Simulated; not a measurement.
Geometry optimisation: input, command and trajectory.

```yaml
crystal:
  lattice:
    - [4.949302, -0.370329, 0.205056]
    - [-0.370329, 4.931183, 0.062715]
    - [0.205056, 0.062715, 4.790257]
  atoms:
    - { symbol: Ca, position: [0.3445103624, 0.896770896, 0.9791352155] }
    - { symbol: As, position: [0.2007045143, 0.4503377348, 0.4141094113] }
    - { symbol: As, position: [0.8568188204, 0.9222841523, 0.4252197115] }
    - { symbol: O, position: [0.5345458038, 0.5743736844, 0.2520072726] }
    - { symbol: O, position: [0.4056621696, 0.0067022049, 0.4701283855] }
    - { symbol: O, position: [0.935375864, 0.2510699867, 0.256929475] }
    - { symbol: O, position: [0.981157331, 0.7401183349, 0.7162563374] }
    - { symbol: O, position: [0.5882251589, 0.3373248227, 0.793650168] }
    - { symbol: O, position: [0.0874296465, 0.2614792211, 0.7525073746] }
  symmetry: { detect: false }
basis:
  ecutwfc: 420
kpoints:
  mp_grid: { grid: [2, 2, 2], shift: [0.5, 0.5, 0.5] }
hamiltonian:
  xc: pbe
scf:
  occupations: { method: gaussian, width: 0.1 }
  lower_state_search: "off"
output:
  forces: true
  stress: true
  eigenvalues: true
relax:
  adjacent_minimum: "off"
  f_tol: 0.04
  max_steps: 70
  cell: { stress_tol: 0.3 }
```

```bash
dft run input.yaml --threads 2 --pin off --max-ram 4096MiB --backend cpu --events-out ev --progress --plain --runs-dir out
```

These are results of DFT PBE, scalar-relativistic, plane waves, PAW, not measurements.

Of 62 frames 10 are shown, positions in Å and forces in eV/Å; the SCF threshold varies from step to step. Steps run on the plane waves of an earlier cell, with a Pulay correction in the pressure. The basis is chosen afresh for the last frame, the zero of the energies, and can be on the way; energy and pressure step there, also at an unchanged geometry. Here that happened at steps 25 (-37 meV/atom, 3.0 GPa), 34 (-11 meV/atom, 0.9 GPa), 50 (-10 meV/atom, 0.7 GPa), 56 (-5 meV/atom, 0.2 GPa); the frames before carry an error of that size.

```xyz
9
Lattice="4.9493 -0.3703 0.2051 -0.3703 4.9312 0.0627 0.2051 0.0627 4.7903" Properties=species:S:1:pos:R:3:forces:R:3 pbc="T T T" step=1 free_energy_over_end_meV_per_atom=982.57 pressure_GPa=0.58
Ca    1.5738    4.3560    4.8172    0.6580    1.4080   -1.5720
As    0.9115    2.1723    2.0531    0.9580   -0.7630    4.1460
As    3.9863    4.2573    2.2704   -1.5060   -2.2420    1.6700
O     2.4846    2.6502    1.3528   -2.2620   -0.6500   -0.3790
O     2.1017   -0.0877    2.3356    2.2740   -0.3710    0.0050
O     4.5892    0.9078    1.4383    1.0450    1.7280   -1.0450
O     4.7288    3.3312    3.6787   -1.3310    0.4980   -0.7990
O     2.9491    1.4953    3.9436   -0.7010   -0.6510    0.0600
O     0.4902    1.3042    3.6390    0.8650    1.0430   -2.0860
9
Lattice="4.8172 0.0722 0.0834 0.0879 5.1099 0.1701 0.0789 0.1737 5.1958" Properties=species:S:1:pos:R:3:forces:R:3 pbc="T T T" step=8 free_energy_over_end_meV_per_atom=229.59 pressure_GPa=2.18
Ca    2.0165    4.8157    4.9512    0.1470   -0.9200   -0.0500
As    1.0541    2.3227    2.7067    0.7770   -0.1480   -1.5060
As    4.1227    4.7888    2.0001   -0.2100    0.7090   -0.2320
O     2.0001    3.0057    1.5127    0.4130   -0.1420   -0.4190
O     2.5916    0.1056    2.6051    0.2350    0.0170    0.4840
O     4.8290    1.3961    1.7935    0.0470   -0.5690    0.3560
O     5.0125    3.8465    3.3303   -0.8140    0.7620    0.9460
O     2.1761    2.1024    4.2688    0.5250    0.9370   -0.3230
O     0.7572    1.5422    4.2890   -1.1200   -0.6440    0.7440
9
Lattice="5.2829 -0.2539 0.1079 -0.2766 5.0942 0.2625 0.1180 0.2494 5.3267" Properties=species:S:1:pos:R:3:forces:R:3 pbc="T T T" step=15 free_energy_over_end_meV_per_atom=137.36 pressure_GPa=-0.57
Ca    1.5024    4.4701    5.0281    0.1550    0.0740    0.0060
As    0.9590    2.4029    2.6955    0.1110   -0.3550   -0.1770
As    4.0321    4.5505    2.3186   -0.1450    0.2770    0.5130
O     2.0278    3.0476    1.5475   -0.1440    0.2100   -0.0300
O     3.4043   -0.0605    3.4009    0.1530   -0.2080   -0.2920
O     5.4214    0.9847    1.8004    0.0230   -0.2140   -0.0110
O     5.2489    3.4737    3.3936   -0.1690    0.2250    0.0500
O     2.0657    2.3202    4.1559    0.0660   -0.0260    0.0050
O     0.7753    1.4404    4.3101   -0.0500    0.0190   -0.0640
9
Lattice="5.4199 -0.4047 0.2888 -0.4245 5.0236 -0.1138 0.2738 -0.1104 5.2340" Properties=species:S:1:pos:R:3:forces:R:3 pbc="T T T" step=21 free_energy_over_end_meV_per_atom=113.99 pressure_GPa=0.23
Ca    1.5291    4.3013    4.7484   -0.0310    0.0070    0.0410
As    0.9196    2.1322    2.4279   -0.0580    0.0470    0.1770
As    4.1196    3.9621    2.2848    0.0610   -0.0240   -0.0850
O     1.6701    2.9969    1.1995    0.0800    0.1710   -0.1920
O     3.7611   -0.2742    3.6525   -0.0960    0.0510    0.0870
O     5.8221    0.2934    1.8468   -0.0040   -0.1630   -0.0070
O     5.2310    2.9239    3.4354    0.0810   -0.0850   -0.0120
O     2.2143    2.1566    3.7081   -0.1510   -0.0920   -0.0040
O     0.9778    1.2595    4.0998    0.1190    0.0890   -0.0050
9
Lattice="5.7488 -0.4134 0.4484 -0.4582 4.9481 -0.1903 0.4279 -0.1781 5.4463" Properties=species:S:1:pos:R:3:forces:R:3 pbc="T T T" step=28 free_energy_over_end_meV_per_atom=60.54 pressure_GPa=-0.41
Ca    1.7343    4.1720    4.9199    0.0140    0.0290    0.0190
As    1.0270    2.0877    2.4824   -0.0170    0.0470   -0.0270
As    4.4723    3.8253    2.5860    0.0150   -0.0350    0.0310
O     1.7083    2.9407    1.1970    0.0050   -0.0250   -0.0260
O     4.1221   -0.3398    4.0179   -0.0230    0.0350    0.0610
O     6.1837    0.2225    2.1190   -0.0350    0.0090   -0.0100
O     5.6884    2.8413    3.7084   -0.0370   -0.0100   -0.0090
O     2.3663    2.1009    3.7079    0.0240   -0.0110   -0.0330
O     1.1952    1.1803    4.1868    0.0560   -0.0400   -0.0060
9
Lattice="5.9219 -0.3917 0.6617 -0.4511 4.8328 -0.2951 0.6316 -0.2669 5.5336" Properties=species:S:1:pos:R:3:forces:R:3 pbc="T T T" step=35 free_energy_over_end_meV_per_atom=43.25 pressure_GPa=-0.19
Ca    1.9299    4.0178    5.0054    0.0810    0.0380   -0.0460
As    1.1362    1.9873    2.4533    0.0420   -0.0550   -0.0580
As    4.6942    3.6767    2.9217   -0.0200    0.1300    0.1080
O     1.7300    2.7784    1.0908   -0.0340   -0.0360    0.0030
O     4.4619   -0.3017    4.4928   -0.0610   -0.1130   -0.1000
O     6.3435    0.1542    2.3654    0.0190    0.0280    0.0970
O     6.0182    2.7428    3.9641   -0.0310    0.0080   -0.0040
O     2.5953    2.0433    3.5458    0.0340    0.0180    0.0380
O     1.5048    1.0775    4.1151   -0.0290   -0.0180   -0.0390
9
Lattice="6.2755 -0.2856 0.7914 -0.3891 4.5685 -0.3193 0.7691 -0.2818 5.6043" Properties=species:S:1:pos:R:3:forces:R:3 pbc="T T T" step=42 free_energy_over_end_meV_per_atom=33.78 pressure_GPa=-0.87
Ca    2.4707    4.0310    5.3448   -0.0170    0.0970   -0.0820
As    1.2543    1.8400    2.5257   -0.1690   -0.0440   -0.0210
As    5.0466    3.4868    2.9991   -0.0710   -0.0080    0.0050
O     1.9435    2.3694    1.0707    0.2070   -0.1270    0.1240
O     4.7899   -0.1939    4.5934   -0.1310    0.0110    0.0940
O     6.6843    0.1456    2.5559    0.1600    0.1860   -0.0280
O     6.3809    2.6188    4.0562    0.0100   -0.0590    0.0760
O     2.6916    2.2578    3.7460   -0.4310   -0.5690    0.0000
O     1.8681    0.8956    3.9529    0.4420    0.5130   -0.1680
9
Lattice="6.2767 -0.2741 0.7442 -0.3865 4.4553 -0.3235 0.7235 -0.2904 5.5899" Properties=species:S:1:pos:R:3:forces:R:3 pbc="T T T" step=48 free_energy_over_end_meV_per_atom=24.97 pressure_GPa=-0.02
Ca    2.4266    3.9666    5.3341    0.0090    0.0050   -0.0020
As    1.2126    1.7832    2.4902   -0.0230   -0.0010   -0.0110
As    4.9574    3.3932    2.9893   -0.0140    0.0540    0.0590
O     2.0021    2.2562    1.0676    0.0030    0.0030   -0.0140
O     4.7583   -0.1623    4.6094   -0.0090   -0.0250   -0.0420
O     6.5929    0.1586    2.4721   -0.0340   -0.0410    0.0090
O     6.3582    2.5567    4.0148    0.0170    0.0030   -0.0250
O     2.6427    2.2022    3.7358    0.0320    0.0520    0.0210
O     1.9659    0.8071    3.8071    0.0190   -0.0490    0.0050
9
Lattice="6.6558 -0.2195 0.9396 -0.3659 4.3541 -0.3154 0.9293 -0.2680 5.6263" Properties=species:S:1:pos:R:3:forces:R:3 pbc="T T T" step=55 free_energy_over_end_meV_per_atom=9.47 pressure_GPa=0.00
Ca    2.7807    3.9377    5.4172    0.0010    0.0070   -0.0020
As    1.3680    1.7590    2.5528    0.0150    0.0260    0.0150
As    5.4636    3.3346    3.2341    0.0010    0.0060   -0.0050
O     2.1146    2.2094    1.0962   -0.0030   -0.0030    0.0010
O     5.1543   -0.1254    4.8022    0.0040   -0.0030   -0.0020
O     7.1041    0.1875    2.7514   -0.0100   -0.0110    0.0010
O     6.8713    2.5425    4.2965    0.0040   -0.0040   -0.0010
O     2.8218    2.2442    3.7349   -0.0040    0.0070   -0.0090
O     2.2413    0.8060    3.8199   -0.0080   -0.0250    0.0010
9
Lattice="6.9902 -0.1787 1.1368 -0.3530 4.2949 -0.2975 1.1366 -0.2354 5.6336" Properties=species:S:1:pos:R:3:forces:R:3 pbc="T T T" step=62 free_energy_over_end_meV_per_atom=0.00 pressure_GPa=0.04
Ca    3.1206    3.9523    5.4767   -0.0010   -0.0050   -0.0190
As    1.5193    1.7605    2.6127   -0.0140   -0.0020    0.0220
As    5.9399    3.3056    3.4413   -0.0040    0.0140    0.0130
O     2.2369    2.2025    1.1372    0.0030    0.0020    0.0070
O     5.5261   -0.1043    4.9435    0.0050   -0.0170   -0.0110
O     7.5931    0.2188    3.0089    0.0060   -0.0030   -0.0090
O     7.3193    2.5368    4.5578    0.0070   -0.0100   -0.0050
O     2.9652    2.2976    3.7561    0.0080    0.0020    0.0080
O     2.4563    0.8288    3.8603   -0.0110    0.0180   -0.0060
```

Time: 3.5 min on 2 threads of Intel(R) Xeon(R) Platinum 8259CL CPU @ 2.50GHz (Skylake/Cascade Lake), with other jobs on the host, peak memory 0.54 GiB.

The k mesh is coarse.